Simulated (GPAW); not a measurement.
ZnSnO3:

```
Sn Zn O
1.0
     2.67545    1.54467    4.74148
    -2.67545    1.54467    4.74148
     0.00000   -3.08934    4.74148
Sn Zn O
2 2 6
Direct
  0.50184 0.50184 0.50184
  0.00184 0.00184 0.00184
  0.78407 0.78407 0.78407
  0.28407 0.28407 0.28407
  0.39277 0.10711 0.71281
  0.71281 0.39277 0.10711
  0.10711 0.71281 0.39277
  0.21281 0.60711 0.89277
  0.60711 0.89277 0.21281
  0.89277 0.21281 0.60711
```

The cell comes from a database or a generator and needn't be the stable form of this composition.

Program: GPAW 26.7.0. Alike in all runs: task band structure; no spin polarisation; cell as given; k mesh 4 × 4 × 4; cutoff (eV) 800; smearing fermi-dirac 0.05 eV.

Question: Order these runs on this cell by their pressure, lowest first.
A. level PBEsol; potentials or basis PAW data sets generated in the run's folder for this functional, pw
B. level LDA; potentials or basis the program's PAW data sets (release 1.2.1) made for this functional, pw
C. level PBE; potentials or basis GPAW PAW data sets (gpaw-data 1.2.1), pw

Answer: B (-13.9 GPa), A (-8.0 GPa), C (-1.7 GPa).

Wall time of the runs with 10 atoms in the input: PBEsol band structure, 23 min; LDA band structure, 23 min; PBE band structure, 24 min. They ran on one thread of Intel Xeon at 2.7 GHz. This isn't a like-for-like benchmark. The hosts were shared, so the times are rough.
